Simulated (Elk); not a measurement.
## VRu: near-edge spectrum at the V L2,3 edge

```
V Ru
1.0
     2.96000    0.00000    0.00000
     0.00000    2.96000    0.00000
     0.00000    0.00000    3.09000
V Ru
1 1
Direct
  0.50000 0.50000 0.50000
  0.00000 0.00000 0.00000
```

Atom numbers follow the list: V1, Ru2.

The geometry is COD entry 1527436, unchecked; take it as a test cell.

All numbers below come from DFT, PBE, all-electron APW+lo, Dirac cores, scalar-relativistic bands with second-variational spin-orbit coupling (Elk 11.2.3 with local patches).

Sampling and basis: a Γ-centred 11×11×11 k mesh, Fermi–Dirac smearing of 0.272 eV, R·Kmax = 8 on the mean sphere radius, lmax = 10, spin-polarised from start moments V1 up (the moments died away, and the run ended non-magnetic); no run of a second program bears this one out, and levels, gaps and moments can depend on Elk's basis and start; second-variational spin–orbit splittings of p shells run somewhat low.

The V 2p shell is put among the bands by a local orbital, and Im ε is summed over dipole transitions between independent particles: no core hole and no many-body shifts, Lorentzian width 0.27 eV, then smoothed by a Gaussian of σ = 0.45 eV. The mean is that of the xx, yy and zz components. Energies count from the threshold (the core level to the lowest empty state), 495 eV on the Kohn–Sham scale; measured edges lie higher. Transitions from the deeper spin–orbit partner start 7.0 eV higher, and overlap the range shown. Heights depend on the basis, and the smearing of the occupations adds weight just under the threshold. Peak positions grow less certain, by 1 to 2 eV, past some 12 eV over an onset, and fine ripples come from the finite k mesh.

Intensity scaled to 100 at the maximum of the mean:

```csv
E − threshold (eV),mean,E ∥ x,E ∥ y,E ∥ z
-1.4,6,6,6,6
-0.7,17,17,17,17
0.0,53,54,54,52
0.8,93,92,92,95
1.5,97,96,96,100
2.2,71,71,71,70
2.9,38,38,38,38
3.6,22,23,23,22
4.3,17,17,17,16
5.0,14,14,14,14
5.8,13,13,13,13
6.5,18,18,18,18
7.2,35,35,35,35
7.9,51,50,50,52
8.6,51,51,51,52
9.3,42,42,42,42
10.0,29,29,29,29
10.8,21,21,21,20
11.5,18,18,18,17
12.2,16,16,16,16
12.9,15,15,15,15
13.6,14,14,14,14
14.3,13,13,13,13
15.0,13,13,13,13
15.8,14,14,14,15
16.5,17,17,17,17
17.2,16,16,16,16
17.9,13,14,14,13
```

(1) List the distinct peaks of the mean spectrum (prominence of 5 units or more within this range), on the full energy grid.

## Answers

(1) 1.2 eV (100), 8.2 eV (53).

Timing: the Elk run behind this (2 atoms in its input) took 24 min of wall time on one thread of Arm Neoverse V1. The command was `OMP_NUM_THREADS=1 elk`. The host was shared, so the time is rough.
